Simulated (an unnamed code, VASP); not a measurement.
This is a calculation of HgSe for VASP 6.6.1.

INCAR

```
SYSTEM = HgSe
PREC = Accurate ; ENCUT = 600
EDIFF = 1E-6 ; ISMEAR = -1
SIGMA = 0.05 ; LREAL = .FALSE.
LASPH = .TRUE. ; NELM = 100
ALGO = Normal ; ISIF = 3
LWAVE = .FALSE. ; LCHARG = .FALSE.
GGA = B5 ; ALDAX = 1.0
AGGAX = 1.0 ; AGGAC = 1.0
ALDAC = 0.0 ; IVDW = 13
VDW_S6 = 1.0 ; VDW_S8 = 2.34076671
VDW_A1 = 0.44488865 ; VDW_A2 = 4.0933009
IBRION = 2 ; NSW = 40
EDIFFG = -0.01
```

File KPOINTS:

```
regular mesh
0
G
  8 8 8
  0 0 0
```

POSCAR

```
HgSe
1.0
    0.0000000000      3.0390000000      3.0390000000
    3.0390000000      0.0000000000      3.0390000000
    3.0390000000      3.0390000000      0.0000000000
Hg Se
1 1
Direct
    0.0000000000      0.0000000000      0.0000000000
    0.7500000000      0.7500000000      0.7500000000
```

Potentials or basis: VASP PAW PBE potentials, release 64 (Hg, Se).

The run is started by

```sh
$ cat potpaw_PBE.64/Hg/POTCAR potpaw_PBE.64/Se/POTCAR > POTCAR
$ mpirun -np 1 vasp_std > vasp.out
```

Set up the same calculation for the unnamed code. Potentials there: unnamed-code PAW.

As run (the cutoff follows the program's own potentials):

input.yaml

```yaml
crystal:
  lattice:
    - [0.0, 3.039, 3.039]
    - [3.039, 0.0, 3.039]
    - [3.039, 3.039, 0.0]
  atoms:
    - { symbol: Hg, position: [0.0, 0.0, 0.0] }
    - { symbol: Se, position: [0.75, 0.75, 0.75] }
hamiltonian:
  xc: blyp
  pseudopotentials: { kind: paw }
  dispersion: d4
kpoints:
  mp_grid: { grid: [8, 8, 8] }
scf:
  occupations: { method: fermi_dirac, width: 0.05 }
output:
  forces: true
  stress: true
relax:
  f_tol: 0.01
  max_steps: 40
  cell: { stress_tol: 0.05 }
```

Potentials or basis: unnamed-code PAW.

Launch:

```console
$ dft run input.yaml --threads 2 --pin off --max-ram 5632MiB --backend cpu --events-out ev --progress --plain --runs-dir out
```

Both were run:

|  | VASP | unnamed code | unnamed code less VASP |
| --- | --- | --- | --- |
| relaxed volume (Å³/atom) | 30.53 | 30.26 | -0.265 |
| relaxed cell length with the largest relative difference (Å) | 4.420 | 4.407 | -0.0128 |
| energy change over the relaxation (meV/atom) | -33 | -26 | +7.2 |

The two sets of potentials don't hold the same shells in valence.

Caveats: the PAW data sets were made with another functional, which shifts forces and pressure a little (VASP); pairwise dispersion overbinds metals, which lowers pressure and volume (VASP); the plane-wave basis is chosen anew once the cell has moved, so the energies of steps on either side of that aren't comparable (unnamed code); the PAW data sets come from PBE, with cores solved anew for the run's functional, which leaves a small shift of forces and pressure (unnamed code). The runs have no spin-orbit coupling, so splittings on Hg are missing. Zero-point motion and thermal expansion aren't in these numbers.

Run times:

- unnamed code: 29 s of wall time on 2 threads of an Intel Xeon at 2.5 GHz (Skylake/Cascade Lake), started by `dft run input.yaml --threads 2 --pin off --max-ram 5632MiB --backend cpu --events-out ev --progress --plain --runs-dir out`.

Each run was timed once on a shared host, so it is rough. The unnamed code's time covers its whole relaxation, of 5 steps. The unnamed code was a development build. These times show the scale of the cost.
